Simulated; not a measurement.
# AlCr2B2: from the listed structure to its properties, part 4 of 4

The task, for AlCr2B2: find the equilibrium cell, compute bands, density of states and charges and compare with the cell as listed.

DFT PBE, scalar-relativistic, plane waves, PAW. The steps go on from the part before.

## (6) A further run, with the input changed

The input, input.yaml:

```yaml
crystal:
  lattice:
    - [1.4611460723, -5.5244708158, 0.0]
    - [1.4611460723, 5.5244708158, 0.0]
    - [0.0, 0.0, 2.93248761]
  atoms:
    - { symbol: Al, position: [0.0, 0.0, 0.0] }
    - { symbol: Cr, position: [0.6481167343, 0.3518832657, 0.5] }
    - { symbol: Cr, position: [0.3518832657, 0.6481167343, 0.5] }
    - { symbol: B, position: [0.7942536009, 0.2057463991, 0.0] }
    - { symbol: B, position: [0.2057463991, 0.7942536009, 0.0] }
basis:
  ecutwfc: "80 eV"
kpoints:
  mp_grid: { grid: [12, 12, 12] }
hamiltonian:
  xc: pbe
scf:
  occupations: { method: gaussian, width: 0.1 }
  max_iter: 50
output:
  forces: true
  eigenvalues: true
  stress: true
```

Launch:

```bash
$ dft run input.yaml --threads 1 --pin off --max-ram 2560MiB --backend cpu --events-out ev --progress --plain --runs-dir out
```

What it wrote, cut to the lines that bear on the results:

```text
Warning: basis.ecutwfc = 80 eV is below the records' recommended 420 eV, and the density's cutoff is lower with it unless basis.ecutrho_ratio is high enough to keep the records' density cutoff: compare with a run at a higher cutoff
Warning: RAYON_NUM_THREADS=1 ignored (pool sized by the plan → 1); use --threads N
[...]
Pseudopotentials: kind: paw
Pseudopotential: Al, paw, valence charge 3, recommended cutoff 420 eV (normal), Al.paw
Pseudopotential: Cr, paw, valence charge 14, recommended cutoff 420 eV (normal), Cr.paw
[...]
Fermi energy:    19.369652 eV
[...]
--- Forces (eV/Å), atoms counted from 1 ---
  atom   1  Al     0.00000000     0.00000000     0.00000000
  atom   2  Cr     0.00000000   -13.90705611     0.00000000
  atom   3  Cr     0.00000000    13.90705611     0.00000000
  atom   4  B      0.00000000    -0.64239294     0.00000000
  atom   5  B      0.00000000     0.64239294     0.00000000
[...]
--- Stress (GPa, compression-positive) ---
     -160.545374       0.000000       0.000000
        0.000000    -212.545535       0.000000
        0.000000       0.000000    -188.348620
  P = ⅓ Tr σ = -187.1465 GPa (-1871.465 kbar)
--- Band table (eV; the first three rows and the last of 301) ---
[... band rows left out ...]
[...]
```

Run time: 4 s. Hardware: 1 thread of Intel Xeon 6975P-C (Granite Rapids), shared host; peak memory 0.46 GiB.

## (7) A look at that input

The program finished normally, with warnings (cutoff below recommended). It gives a pressure of -187 GPa and a largest force of 13.9 eV/Å, far from the sound run.

In the input, basis.ecutwfc is 80 eV. With so few plane waves the basis is incomplete by a wide margin. The potentials' recommended cutoff is 420 eV.

To undo it: set basis.ecutwfc to 420.

```csv
run,ending,energy change,pressure (GPa),gap (eV),force (eV/Å),cycles,time
step 5,converged,0,0.0,0.00,0.00,6,87 s
altered,converged,+119.00 eV/atom,-187.1,0.00,13.91,10,4 s
```

Changing the cutoff moves the energy by +119.00 eV/atom, and the pressure goes from 0.0 to -187.1 GPa and the largest force goes from 0.00 to 13.91 eV/Å. The lower cutoff gives the higher energy: the smaller basis describes the state less well. The log warns that the cutoff is under what these potentials recommend, so the shift is basis error.

## (8) Back to the database's cell

The input, input.yaml:

```yaml
crystal:
  lattice:
    - [1.4541774837, -5.4927024331, 0.0]
    - [1.4541774837, 5.4927024331, 0.0]
    - [0.0, 0.0, 2.90931293]
  atoms:
    - { symbol: Al, position: [0.0, 0.0, 0.0] }
    - { symbol: Cr, position: [0.64813995, 0.35186005, 0.5] }
    - { symbol: Cr, position: [0.35186005, 0.64813995, 0.5] }
    - { symbol: B, position: [0.79494687, 0.20505313, 0.0] }
    - { symbol: B, position: [0.20505313, 0.79494687, 0.0] }
basis:
  ecutwfc: 420
kpoints:
  mp_grid: { grid: [12, 12, 12] }
hamiltonian:
  xc: pbe
scf:
  occupations: { method: gaussian, width: 0.1 }
output:
  forces: true
  stress: true
  eigenvalues: true
  populations: true
```

Launch:

```bash
$ dft run input.yaml --threads 1 --pin off --max-ram 2560MiB --backend cpu --events-out ev --progress --plain --runs-dir out
```

What it wrote, cut to the lines that bear on the results:

```text
Warning: RAYON_NUM_THREADS=1 ignored (pool sized by the plan → 1); use --threads N
[...]
Pseudopotentials: kind: paw
Pseudopotential: Al, paw, valence charge 3, recommended cutoff 420 eV (normal), Al.paw
Pseudopotential: Cr, paw, valence charge 14, recommended cutoff 420 eV (normal), Cr.paw
Pseudopotential: B, paw, valence charge 3, recommended cutoff 420 eV (normal), B.paw
Functional definition: PBE
[...]
Crystal: 5 atoms, lattice volume = 46.475 Å³
[...]
--- Stress (GPa, compression-positive) ---
        4.129066       0.000000       0.000000
        0.000000       4.408295       0.000000
        0.000000       0.000000       5.130031
  P = ⅓ Tr σ = 4.5558 GPa (45.558 kbar)
--- Band table (eV; the first three rows and the last of 301) ---
[... band rows left out ...]
[...]
--- Löwdin populations: 5 sites ---
  site symbol       q [e]
     0     Al      2.7371
     1     Cr     13.6055
     2     Cr     13.6055
     3      B      3.4378
     4      B      3.4378
  spilling = 0.004762 (of n_electrons = 37.000000)
```

Wall time 12 s (1 thread of Intel Xeon 6975P-C (Granite Rapids), shared host); peak memory 0.65 GiB.

Per atom:

```csv
atom,Löwdin electrons
Al1,2.74
Cr2,13.61
Cr3,13.61
B4,3.44
B5,3.44
```

The Löwdin counts miss 0.18 of the 37 electrons, which the atomic orbitals do not span, so they are no charges.

## (9) Atoms relaxed in the listed cell

Changes to input.yaml since step 8:

```diff
@@ -23,2 +23,5 @@
   eigenvalues: true
-  populations: true
+relax:
+  adjacent_minimum: "off"
+  f_tol: 0.01
+  max_steps: 40
```

Launch:

```bash
$ dft run input.yaml --threads 1 --pin off --max-ram 2560MiB --backend cpu --events-out ev --progress --plain --runs-dir out
```

What it wrote, cut to the lines that bear on the results:

```text
Warning: output.stress: scf.convergence.dr2_threshold = 1e-7 eV (the SCF's general default) is looser than the 5e-10 eV advised for a printed stress (1e-10 eV for each atom of the cell: 5). What an SCF threshold leaves in a stress goes as its square root, and in the free energy as the [...]
Warning: RAYON_NUM_THREADS=1 ignored (pool sized by the plan → 1); use --threads N
[...]
Pseudopotentials: kind: paw
Pseudopotential: Al, paw, valence charge 3, recommended cutoff 420 eV (normal), Al.paw
Pseudopotential: Cr, paw, valence charge 14, recommended cutoff 420 eV (normal), Cr.paw
[...]
  P = ⅓ Tr σ = 4.3965 GPa (43.965 kbar)
--- Band table (eV; the first three rows and the last of 301) ---
[... band rows left out ...]
[...]
--- Relaxed structure (4 steps of the walk, 4 accepted, 0 SCFs on fresh bases) ---
  F+E_penalty+E_count = -7607.15087475 eV   max|allowed force component| = 1.091e-4 eV/Å
  atoms:
    - { symbol: Al, position: [-7.895582807849992e-21, 7.895582807849992e-21, 0.0] }
    - { symbol: Cr, position: [0.6476495082536178, 0.3523504917463822, 0.5] }
    - { symbol: Cr, position: [0.3523504917463822, 0.6476495082536178, 0.5] }
    - { symbol: B, position: [0.7945007555159924, 0.20549924448400758, 0.0] }
    - { symbol: B, position: [0.20549924448400758, 0.7945007555159924, 0.0] }
```

Run time: 42 s. Hardware: 1 thread of Intel Xeon 6975P-C (Granite Rapids), shared host; peak memory 0.66 GiB.

Step by step:

```
step  energy from step 1 (eV/cell)  largest force component (eV/Å)
   1                        0.0000                          0.1310
   2                       -0.0009                          0.0607
   3                       -0.0011                          0.0196
   4                       -0.0011                          0.0001
```

Step 1 is the start.

## (10) A run with other settings

Changes to input.yaml since step 9:

```diff
@@ -2,5 +2,5 @@
   lattice:
-    - [1.4541774837, -5.4927024331, 0.0]
-    - [1.4541774837, 5.4927024331, 0.0]
-    - [0.0, 0.0, 2.90931293]
+    - [1.16334199, -4.39416195, 0.0]
+    - [1.16334199, 4.39416195, 0.0]
+    - [0.0, 0.0, 2.32745034]
   atoms:
@@ -19,6 +19,7 @@
   occupations: { method: gaussian, width: 0.1 }
+  max_iter: 60
 output:
   forces: true
+  eigenvalues: true
   stress: true
-  eigenvalues: true
 relax:
```

Launch:

```bash
$ dft run input.yaml --threads 1 --pin off --max-ram 2560MiB --backend cpu --events-out ev --progress --plain --runs-dir out
```

What it wrote, cut to the lines that bear on the results:

```text
Warning: output.stress: scf.convergence.dr2_threshold = 1e-7 eV (the SCF's general default) is looser than the 5e-10 eV advised for a printed stress (1e-10 eV for each atom of the cell: 5). What an SCF threshold leaves in a stress goes as its square root, and in the free energy as the [...]
Warning: RAYON_NUM_THREADS=1 ignored (pool sized by the plan → 1); use --threads N
[...]
Pseudopotentials: kind: paw
Pseudopotential: Al, paw, valence charge 3, recommended cutoff 420 eV (normal), Al.paw
Pseudopotential: Cr, paw, valence charge 14, recommended cutoff 420 eV (normal), Cr.paw
[...]
[... band rows left out ...]
[...]
--- Relaxed structure (6 steps of the walk, 6 accepted, 0 SCFs on fresh bases) ---
  F+E_penalty+E_count = -7581.39820876 eV   max|allowed force component| = 1.961e-3 eV/Å
  atoms:
    - { symbol: Al, position: [-1.5791165603050283e-19, 1.5791165603050254e-19, -1.0325745337203998e-84] }
    - { symbol: Cr, position: [0.6349777006044119, 0.365022299395588, 0.5000000000000001] }
    - { symbol: Cr, position: [0.365022299395588, 0.6349777006044119, 0.5000000000000001] }
    - { symbol: B, position: [0.7971895392299901, 0.20281046077000991, -8.274848710143634e-35] }
    - { symbol: B, position: [0.20281046077000991, 0.7971895392299901, 2.0687121775359085e-35] }
```

Run time: 41 s. Hardware: 1 thread of Intel Xeon 6975P-C (Granite Rapids), shared host; peak memory 0.57 GiB.

## (11) Can this result be trusted?

The run converged and reported no error, with warnings (stress scf threshold loose). It gives a pressure of 616 GPa, far from the sound run.

The structure is squeezed far below its natural size. The shortest distance in the input is 1.41 Å, between atoms 4 (B) and 5 (B).

The cure: restore the intended size.

```csv
run,ending,energy change,pressure (GPa),gap (eV),force (eV/Å),cycles,time
step 9,converged,0,4.4,0.00,0.00,-,42 s
altered,converged,+5.15 eV/atom,616.2,0.00,0.00,-,41 s
```

Changing the structure moves the energy by +5.15 eV/atom, and the pressure goes from 4.4 to 616.2 GPa and the final volume goes from 46.48 to 23.80 Å³.

## (12) What came out

The summary covers parts 1 to 4. Changes of volume or cell count from the first structure of part 1.

| quantity | value |
| --- | --- |
| relaxed cell (conventional) | a = 2.922 Å, b = 11.049 Å, c = 2.932 Å, α = 90.00°, β = 90.00°, γ = 90.00° |
| space group (0.01 Å) | Cmmm (No. 65) |
| volume | 9.47 Å³/atom |
| formation energy (elements from runs with the same settings, not shown) | -0.47 eV/atom |
| gap | none (metal) |
| states at the Fermi level | 2.42 per eV per cell |
| Bader charges | Al +1.48, Cr +0.35, B -1.08 e |
| listed cell | 2.6 meV/atom above the relaxed cell, 4.6 GPa, gap none (metal) |
| listed cell, atoms relaxed | 2.4 meV/atom above the relaxed cell, 4.4 GPa, gap none (metal) |
| step 4, run with n_extra_bands 8 (against step 3) | 0.0 meV/atom |
| step 6, run with ecutwfc 80 eV (against step 5) | converged, 10 SCF cycles; not a sound result |
| step 10, run with an altered structure (against step 9) | converged; not a sound result |

What this shows: The cell grew by 1.9 % in volume on relaxing. It comes out metallic. Of the projected weight within 0.25 eV of the Fermi level, the largest part is Cr 3d (92 %). Charge transfer between the atoms is strong (Bader charges up to 1.5 e). A spin-polarised run here lost its starting moments, which speaks against magnetism, though one start doesn't rule it out.
